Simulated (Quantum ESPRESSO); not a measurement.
A run of Quantum ESPRESSO 7.5:

The input pw.in:

```
&CONTROL
  calculation = 'scf'
  prefix = 'pwscf'
  outdir = './tmp'
  pseudo_dir = './pseudo'
  tprnfor = .true.
  tstress = .true.
  disk_io = 'nowf'
/
&SYSTEM
  ibrav = 0
  nat = 6
  ntyp = 2
  ecutwfc = 55
  ecutrho = 440
  nbnd = 33
  occupations = 'smearing'
  smearing = 'fd'
  degauss = 0.00367493
/
&ELECTRONS
  conv_thr = 1.2d-09
  electron_maxstep = 120
  mixing_beta = 0.5
/
ATOMIC_SPECIES
Zr    91.2240 Zr_pbe_v1.uspp.F.UPF
O     15.9990 O.pbe-n-kjpaw_psl.0.1.UPF
CELL_PARAMETERS angstrom
   4.8677074977    0.0000000000    0.0000000000
   0.0000000000    4.8677074977    0.0000000000
   0.0000000000    0.0000000000    3.2587998175
ATOMIC_POSITIONS crystal
Zr     0.5000000000    0.5000000000    0.5000000000
Zr     0.0000000000    0.0000000000    0.0000000000
O      0.3055973300    0.6944026700    0.0000000000
O      0.8055973300    0.8055973300    0.5000000000
O      0.1944026700    0.1944026700    0.5000000000
O      0.6944026700    0.3055973300    0.0000000000
K_POINTS automatic
6 6 8 0 0 0
```

Potentials or basis: SSSP 1.3 efficiency PBE.

The run is started by

```sh
$ OMP_NUM_THREADS=1 pw.x -in pw.in > pw.out
```

Hardware: 1 thread of Arm Neoverse V1, on a shared host.

Q: Estimate the wall time of this run.

A: It took 2 min on 1 thread of Arm Neoverse V1, with other jobs on the host, peak memory 0.4 GiB. Counts: scf iterations 11, k pools 1, bands 33, k points 50, g dense 81197.
